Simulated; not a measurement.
Input of a run:

Contents of input.yaml:

```yaml
crystal:
  lattice:
    - [4.0641881185, 0.0, 0.0]
    - [-2.0320940593, 3.5196901564, 0.0]
    - [0.0, 0.0, 6.91072704]
  atoms:
    - { symbol: Eu, position: [0.0, 0.0, 0.0], spin: 7.0 }
    - { symbol: Zn, position: [0.3333333333, 0.6666666667, 0.63405857] }
    - { symbol: Zn, position: [0.6666666667, 0.3333333333, 0.36594143] }
    - { symbol: P, position: [0.3333333333, 0.6666666667, 0.27023382] }
    - { symbol: P, position: [0.6666666667, 0.3333333333, 0.72976618] }
hamiltonian:
  xc: pbe
  pseudopotentials: { kind: paw }
magnetization:
  spin_polarized: true
kpoints:
  mp_grid: { grid: [8, 8, 4] }
scf:
  occupations: { method: fermi_dirac, width: 0.05 }
output:
  forces: true
  stress: true
  eigenvalues: true
  write_density: true
  write_potential: true
  elf: true
  volumetric_format: npy
relax:
  f_tol: 0.01
  max_steps: 40
  cell: { stress_tol: 0.05, p_target: 30.0 }
```

Potentials or basis: built-in PAW.

Run with:

```sh
$ dft run input.yaml --threads 2 --pin off --max-ram 5632MiB --backend cpu --events-out ev --progress --plain --runs-dir out
```

(1) What does it give for the relaxed cell?

(2) What does it give for the relaxed volume?

(3) What does it give for the net moment?

(4) Predict the band gap on the k mesh.

## Answers

(1) a = 3.780 Å, b = 3.780 Å, c = 6.196 Å, α = 90.00°, β = 90.00°, γ = 120.00°.

(2) 15.33 Å³/atom.

(3) 6.95 μB per cell.

(4) none (metal or under the smearing width).

Caveat: the volume moved by over 15 %; spin-orbit coupling is left out, which moves the levels of the heavy elements; a cell with one magnetic atom can't hold antiferromagnetic order, which such compounds often take; without U or exact exchange the f levels are misplaced, which can shift volumes.

Cost: the PBE cell relaxation behind this (5 atoms in its input) needed 71 s of wall time on 2 threads of Arm Neoverse V2, with a peak memory of 0.54 GiB. The host was shared, and the program was a development build.
